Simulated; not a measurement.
CaGeP2O8 — ⁴³Ca NMR of the central transition

Cell: a computed structure from the Materials Project (it need not be an observed phase), taken as it stands.

```
CELL_PARAMETERS angstrom
7.97072 -2.58566 0.00000
7.97072 2.58566 0.00000
-3.54050 0.00000 6.99526
ATOMIC_POSITIONS crystal
Ca 0.21555 0.78445 0.25000
Ca 0.78445 0.21555 0.75000
Ge 0.00000 0.50000 0.00000
Ge 0.50000 0.00000 0.50000
P 0.39477 0.88785 0.75316
P 0.11215 0.60523 0.74684
P 0.60523 0.11215 0.24684
P 0.88785 0.39477 0.25316
O 0.16138 0.14381 0.88248
O 0.85619 0.83862 0.61752
O 0.83862 0.85619 0.11752
O 0.14381 0.16138 0.38248
O 0.65473 0.64261 0.87176
O 0.35739 0.34527 0.62824
O 0.34527 0.35739 0.12824
O 0.64261 0.65473 0.37176
O 0.48106 0.97112 0.70864
O 0.02888 0.51894 0.79136
O 0.51894 0.02888 0.29136
O 0.97112 0.48106 0.20864
O 0.28426 0.80429 0.58677
O 0.19571 0.71574 0.91323
O 0.71574 0.19571 0.41323
O 0.80429 0.28426 0.08677
```

Atoms are numbered from 1 in the order listed; like atoms form one site, named after its first atom.

All values are calculated (DFT, PBE, plane waves and PAW, scalar-relativistic, 420 eV cutoff, Γ-centred 5×5×3 k-points, Fermi–Dirac smearing 0.02 eV), not measured.

⁴³Ca has I = 7/2 and Q = -40.80 mb (Pyykkö 2018); at 16.4 T its Larmor frequency is ν₀ = 47.1 MHz. Only the quadrupole interaction is simulated: positions count from each site's isotropic chemical shift, and J coupling is left out, as are shift anisotropy and dipolar coupling, which fast spinning averages.

Simulated pattern of one Ca site (fast magic-angle spinning, Gaussian broadening 0.05 kHz):

| offset (kHz) | height |
| --- | --- |
| -1.820 | 0 |
| -1.737 | 4 |
| -1.654 | 8 |
| -1.572 | 12 |
| -1.489 | 21 |
| -1.407 | 22 |
| -1.324 | 24 |
| -1.241 | 26 |
| -1.159 | 29 |
| -1.076 | 32 |
| -0.993 | 45 |
| -0.911 | 100 |
| -0.828 | 81 |
| -0.745 | 84 |
| -0.663 | 83 |
| -0.580 | 60 |
| -0.497 | 50 |
| -0.415 | 44 |
| -0.332 | 40 |
| -0.249 | 37 |
| -0.167 | 34 |
| -0.084 | 31 |
| -0.002 | 11 |
| 0.081 | 0 |

**Question.** Which |C_Q| and η does the pattern imply?

**Answer.** The pattern spans 1.72 kHz before broadening and its centre of gravity is at -0.754 kHz, which fixes P_Q; the places of the horns and steps fix η. That gives P_Q = 3.73 MHz, |C_Q| = 3.42 MHz and η = 0.75. The sign of C_Q can't be read from the pattern.

The run took 44 s of wall time (44 s of CPU time) and 0.97 GiB at its peak, on 1 thread of Intel Xeon 6975P-C (Granite Rapids) (x86_64; 16 cores open to the job, memory cap 2.5 GiB, no GPU), a shared host with a load of 0.6 a core.
